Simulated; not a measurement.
**H: changes ranked by their effect on the pressure**

```yaml
crystal:
  lattice:
    - [-1.69153, 1.69153, 2.05847]
    - [1.69153, -1.69153, 2.05847]
    - [1.69153, 1.69153, -2.05847]
  atoms:
    - { symbol: H, position: [0.90986, 0.90986, 0.00000] }
    - { symbol: H, position: [0.09014, 0.09014, 0.00000] }
```

Atoms are numbered in the order listed.

The conventional cell has a = 3.383 Å, b = 3.383 Å, c = 4.117 Å, α = 90.00°, β = 90.00°, γ = 90.00°. H (atom 1) is surrounded by 1 H at 0.74 Å.

The cell is the one relaxed in the Materials Project (mp-632291), not relaxed further here; entries there can be hypothetical.

Theory: DFT, r2SCAN, all-electron LAPW, scalar-relativistic.

Numerical set-up: a Γ-centred 12×12×12 k mesh, Fermi–Dirac smearing of 0.01 eV, basis error target 0.5 meV/atom, no spin polarisation.

In this reference run the pressure is 0.2 GPa (positive in compression). Each change below is made alone, on the same k mesh, with fractional coordinates held unless an atom is moved; x, y and z are the Cartesian axes.

Q: Order the changes by the shift of the pressure, most negative first.
A. no relativity
B. z strained by +1 % at fixed volume
C. volume scaled by 0.98
D. atom 1 (H) moved by (0.2000, 0.0000, 0.0000) Å
E. functional pbe

A: D (-1.5 GPa), B (-0.4 GPa), A (0.0 GPa), C (+0.3 GPa), E (+0.6 GPa).

Cost: 6 timed runs behind this (inputs of 2 atoms) took 12 to 28 s of wall time each (median 15 s), on one thread (processor not recorded). The program was a development build.
